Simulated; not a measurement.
# How much do the gradients of YF₃ depend on the method?

Cell: a structure deposited in the COD, ions relaxed with PBE at fixed cell.

Space group Pnma (No. 62); a = 6.3537, b = 6.8545, c = 4.3953 Å.

| site | Wyckoff | site symmetry | x | y | z |
| --- | --- | --- | --- | --- | --- |
| Y | 4c | .m. | 0.3689 | 0.2500 | 0.0603 |
| F5 | 4c | .m. | 0.5231 | 0.2500 | 0.5903 |
| F9 | 8d | 1 | 0.1657 | 0.0629 | 0.3778 |

One atom of each set is listed.

First run. The numbers come from a DFT calculation (PBE, plane waves and PAW, scalar-relativistic, 420 eV cutoff, Γ-centred 3×3×5 k-points, Fermi–Dirac smearing 0.02 eV).

```
site  V_zz (10²¹ V/m²)     η
   Y              6.76  0.52
  F5             -5.60  0.43
  F9             -5.25  0.47
```

Second run. The same atoms and settings, except that the functional is r2SCAN and the cutoff is 500 eV.

(1) What does the second run give?

Answers

(1) 

| site | V_zz | η | change of V_zz |
| --- | --- | --- | --- |
| Y | 6.99 | 0.51 | +0.23 |
| F5 | -5.32 | 0.38 | +0.28 |
| F9 | -5.00 | 0.45 | +0.25 |

The largest change of V_zz is on F5, from -5.60 to -5.32. In per cent, |V_zz| changes by +3 on Y, -5 on F (all sites that start above 0.5).

Without spin–orbit coupling (the program notes it for Y) the gradients can shift by some per cent, and by up to a factor of two, as the program warns.

Of two timed runs behind this (inputs of 16 atoms), the shorter took 33 s of wall time and the longer 40 s, on one thread of Intel Xeon Platinum 8259CL (Skylake/Cascade Lake). Launch command: `dft run input.yaml --threads 1 --pin off --max-ram 2560MiB --backend cpu --events-out ev --progress --plain --runs-dir out`. The hosts were shared with other jobs. The program was a development build.
